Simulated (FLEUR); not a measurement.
# IrRu: equation of state with r2SCAN

IrRu:

```
Ir Ru
1.0
     1.34814    0.77835    4.42578
    -1.34814    0.77835    4.42578
     0.00000   -1.55670    4.42578
Ir Ru
1 1
Direct
  0.00000 0.00000 0.00000
  0.50000 0.50000 0.50000
```

The cell comes from a database or a generator and needn't be the stable form of this composition.

```
Program                  : FLEUR MaX-R8.1 (later development tree)
Task                     : equation of state
Functional               : r2SCAN
Potentials or basis      : all-electron
Basis                    : FLAPW
Kmax                     : 4.28 1/bohr
k mesh                   : 11 × 11 × 11
Occupations              : fermi-dirac, width 0.05 eV
Spin                     : no spin polarisation
Gmax                     : 13.3 1/bohr
Muffin-tin radii         : Ir 2.29, Ru 2.29 bohr
lmax                     : Ir 9, Ru 9
lnonsphr                 : Ir 9, Ru 9
Local orbitals a species : Ir 7, Ru 5
```

```yaml
Equilibrium_volume: 13.87 Å³/atom
Bulk_modulus_at_fixed_shape_and_positions: 358 GPa
```

Energy against volume, from the lowest point:
| volume (Å³/atom) | energy (meV/atom) |
| --- | --- |
| 13.096 | 53.04 |
| 13.375 | 20.50 |
| 13.932 | 0.00 |
| 14.490 | 28.32 |
| 14.768 | 57.45 |

Caveat: the meta-GGA is that of a development version, with a GGA for the radial functions and cores and without core tails; the cell was scaled at fixed shape and fractional positions, which overstates the stiffness of a crystal with free parameters, most of all of layers and chains. The run has no spin-orbit coupling, so splittings on Ir are missing.
